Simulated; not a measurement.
**Two structures of Hf3N2 under several functionals**

Plane-wave DFT with scalar-relativistic PAW potentials (420 eV, r2SCAN 500 eV). Each structure was relaxed within its symmetry at each level.
A. R3m, 5 atoms in the computed cell, a = 3.136 Å, c = 23.415 Å; sites (symmetry × multiplicity) Hf 3m × 3 + 3m × 3 + 3m × 3, N 3m × 3 + 3m × 3
B. R-3m, 5 atoms in the computed cell, a = 3.169 Å, c = 22.928 Å; sites (symmetry × multiplicity) Hf -3m × 3 + 3m × 6, N 3m × 6
(cells at LDA)

Task: Does the choice of functional change which is lower?

Result:
| level | E(B) − E(A) (meV/atom) | V(A) (Å³/atom) | V(B) (Å³/atom) |
| --- | --- | --- | --- |
| LDA | -89 | 13.30 | 13.29 |
| PBE | -93 | 14.08 | 14.05 |
| PBEsol | -90 | 13.63 | 13.61 |
| r2SCAN | -107 | 13.90 | 13.86 |

No: at every level B is lower; the difference varies by 18 meV/atom between levels.

Spin–orbit coupling is left out, which can shift energies with elements as heavy as these.

Timing: 6 of the runs behind this (inputs of 5 atoms) took 88 s to 14 min of wall time each (median 4.4 min), on 1 to 2 threads of various AMD EPYC and Intel Xeon processors. The hosts were shared, so the times are rough. The program was a development build.
